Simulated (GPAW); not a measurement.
WC: equation of state with r2SCAN

WC:

```
W C
1.0
     0.00000    2.19268    2.19268
     2.19268    0.00000    2.19268
     2.19268    2.19268    0.00000
W C
1 1
Direct
  0.00000 0.00000 0.00000
  0.50000 0.50000 0.50000
```

Measurements of this composition are mostly on another form, of space group No. 187.

```
Program             : GPAW 26.7.0
Task                : equation of state
Functional          : r2SCAN
Potentials or basis : GPAW PAW data sets (gpaw-data 1.2.1)
Cutoff              : 800 eV
Basis               : pw
k mesh              : 10 × 10 × 10
Occupations         : fermi-dirac, width 0.05 eV
Spin                : no spin polarisation
Maxiter             : 150
Eos scales          : [0.94, 0.96, 0.98, 1.0, 1.02, 1.04, 1.06]
```

```yaml
Equilibrium_volume: "10.39 Å³/atom (rough: see the caveat)"
Bulk_modulus: 376 GPa (rough)
```

Energy against volume, from the lowest point:
```csv
volume (Å³/atom),energy (meV/atom)
9.910,28.00
10.120,8.23
10.331,0.00
10.542,2.13
10.753,13.59
10.964,33.41
11.175,60.78
```

Wall time 6.2 min on 1 thread of Arm Neoverse V2, on a shared host, peak memory 0.84 GiB.

Caveat: the PAW data sets were made with another functional, which shifts forces and pressure a little. The run has no spin-orbit coupling, so splittings on W are missing.
